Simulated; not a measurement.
InTe, 2 atoms in the cell. It takes space group Fm-3m (No. 225, cubic). The conventional cell has a = 6.160 Å, b = 6.160 Å, c = 6.160 Å, α = 90.00°, β = 90.00°, γ = 90.00°. Te (site symmetry m-3m) is surrounded by 6 In at 3.08 Å. Around In (site symmetry m-3m) lie 6 Te at 3.08 Å. 

```yaml
Program: an electronic-structure code
Task: band structure
Functional: LDA
Potentials_or_basis: all-electron LAPW, scalar-relativistic
Cutoff: 199 eV (chosen from the basis error)
Basis_error_allowed: 0.001 eV/atom
k_mesh: 6 × 6 × 6
Occupations: fermi-dirac, width 0.05 eV
Spin: no spin polarisation
```

Potentials or basis: all-electron LAPW, scalar-relativistic.

Command:

```console
$ dft run input.yaml --threads 1 --pin off --max-ram 3072MiB --backend cpu --events-out ev --progress --plain --runs-dir out
```

Hardware: 1 thread of Arm Neoverse V2 (shared host).

Question: Estimate the wall time of this run.

Answer: It took 9.4 s on 1 thread of Arm Neoverse V2 (shared host), peak memory 0.27 GiB. Counts: scf iterations 8, plane waves 339, k points 16, bands 27.
